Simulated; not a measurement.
Runs of the program on ScF3. Symmetry: Pm-3m, No. 221, cubic system. Conventional cell: a = 4.012 Å, b = 4.012 Å, c = 4.012 Å, α = 90.00°, β = 90.00°, γ = 90.00°. Sc (site symmetry m-3m) is surrounded by 6 F at 2.01 Å. Around F (site symmetry 4/mmm) lie 2 Sc at 2.01 Å.

| task | level | k mesh | atoms under strain | gap on the mesh (eV) |
| --- | --- | --- | --- | --- |
| phonons | PBE | 5 × 5 × 5 | - | (a) |
| Born charges and dielectric tensor | PBE | 7 × 7 × 7 | - | 6.37 |
| phonons | PBEsol | 5 × 5 × 5 | - | 6.35 |
| Born charges and dielectric tensor | LDA | 7 × 7 × 7 | - | 6.24 |
| Born charges and dielectric tensor | PBEsol | 7 × 7 × 7 | - | 6.32 |
| elastic constants | PBEsol | 5 × 5 × 5 | clamped | 6.35 |

Alike in all rows: potentials or basis built-in PAW; no spin polarisation; cell as given; cutoff (eV) 420; smearing fixed.

Q: Estimate the missing entries.

A: (a) 6.40.

Caveats: odd divisions of the mesh miss points on the zone boundary, where band edges often lie, so the gap on the mesh can be too wide.

A k mesh can miss the band edges.

Cost: 6 timed runs behind this needed 13 to 43 s of wall time each (median 20 s), on 2 threads of Intel Xeon at 2.5 GHz (Skylake/Cascade Lake). Among them: PBEsol elastic-constant run (4 atoms), 16 s; PBEsol phonon run, 43 s. The times give a sense of scale, and aren't a controlled comparison. The hosts were shared, and the program was a development build.
